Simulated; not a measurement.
AlTlSe2: reading a single point

```
CELL_PARAMETERS angstrom
0.00000 0.00000 6.29046
4.04330 -4.04330 3.14523
4.04330 4.04330 -3.14523
ATOMIC_POSITIONS crystal
Tl 0.25000 0.00000 0.00000
Tl 0.75000 0.00000 0.00000
Se 0.66670 0.50000 0.83340
Se 0.16670 0.16660 0.50000
Se 0.33330 0.50000 0.16660
Se 0.83330 0.83340 0.50000
Al 0.75000 0.50000 0.50000
Al 0.25000 0.50000 0.50000
```

Method: r2SCAN, no spin polarisation; PAW, plane waves to 500 eV, 5×5×5 Γ-centred mesh, fermi-dirac occupations (width 0.0675 eV), atoms fixed.

Electronic structure: The gap is 0.74 eV, indirect (the least direct gap found is 0.77 eV). A semilocal functional usually gives too small a gap.
Forces: The largest is on Se5 (and as large on other atoms): 0.98 eV/Å, components (0.70, 0.70, 0.00). It makes 40° with the line to a nearest neighbour, Al8 at 2.47 Å, pointing towards it.
Band edges: Within 0.7 eV of the edges, the states project mainly on Se p (78 %) and Tl s (17 %) below the gap and on Tl p (68 %) above it.
Stress: The pressure is -0.8 GPa (compression positive), so with the atoms held at these fractions the cell would first shrink; the forces are large, so a full relaxation may end otherwise. The principal stresses -1.2, -1.2, 0.0 GPa differ, so its shape would change too.
Formation energy: -0.86 eV an atom against the elements' usual phases (free molecules for gases, crystals otherwise, with no correction for O₂ or N₂), so it is bound against them; other compounds may still compete. Relaxing would lower it.
Charges: Bader charges in e: Al +2.17, Tl +0.58, Se -1.37. In the mean Al gives up most and Se takes most.

Origin: a database entry at a rescaled volume. Caveats: no spin-orbit coupling, which can shift this gap by tenths of an eV; the mesh misses a band edge that the path finds.

Time and hardware: the run behind this (8 atoms in its input) needed 2.4 min (wall time) on one thread (processor not recorded). The program was a development build.
